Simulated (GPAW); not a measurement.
Runs of GPAW 26.7.0 on Ag. The structure is hexagonal, space group P6_3/mmc (No. 194). Conventional cell: a = 2.930 Å, b = 2.930 Å, c = 4.790 Å, α = 90.00°, β = 90.00°, γ = 120.00°. Ag (site symmetry -6m2) has 12 Ag at 2.93 Å as nearest neighbours. This isn't the form of Ag at room conditions, which is fcc.

```csv
task,level,cell,k mesh,optimizer,fmax,max steps,convergence,gap on the mesh (eV),pressure (GPa),relaxed volume (Å³/atom)
relaxation of cell and atoms,PBEsol+D3(BJ),relaxed,8 × 8 × 4,BFGS,0.02 eV/Å,60,density=1e-05 forces=0.0001,none,0.1,(a)
relaxation of cell and atoms,PBEsol+D4,relaxed,8 × 8 × 4,BFGS,0.02 eV/Å,60,density=1e-05 forces=0.0001,none,0.1,16.33
relaxation of cell and atoms,PBEsol+D3,relaxed,8 × 8 × 4,BFGS,0.02 eV/Å,60,density=1e-05 forces=0.0001,none,0.1,16.14
single point,PBEsol,as given,10 × 10 × 6,-,-,-,-,none,-6.1,-
relaxation of cell and atoms,PBEsol+D3(BJ)+ATM,relaxed,8 × 8 × 4,BFGS,0.02 eV/Å,60,density=1e-05 forces=0.0001,none,0.1,(b)
relaxation of cell and atoms,PBEsol,relaxed,8 × 8 × 4,BFGS,0.02 eV/Å,60,density=1e-05 forces=0.0001,none,0.0,16.77
```

Alike in all rows: potentials or basis PAW data sets generated in the run's folder for this functional, pw; no spin polarisation; cutoff (eV) 600; smearing fermi-dirac 0.05 eV.

Task: Fill in the values left out.

Result: (a) 16.02; (b) 16.19.

Caveats: the real-space grid changes only in steps as the cell moves (some runs); pairwise dispersion overbinds metals, which lowers pressure and volume (some runs).

A k mesh can miss the band edges, and the runs leave out spin-orbit coupling on Ag.

A gap of «none» marks a metal or a gap under the smearing width.

Not every run made on this cell is shown here.

Time and hardware: 6 timed runs behind this (inputs of 2 atoms) took 41 s to 2 min of wall time each (median 1.9 min), on one thread of Arm Neoverse V2 or Intel Xeon Platinum 8559C (Emerald Rapids). Among them: PBEsol single point, 41 s; PBEsol cell relaxation, 85 s; PBEsol+D4 cell relaxation, 1.9 min; PBEsol+D3(BJ) cell relaxation, 1.9 min; PBEsol+D3 cell relaxation, 2 min. The times give a sense of scale, and aren't a controlled comparison. The hosts were shared with other jobs, which can slow a run.
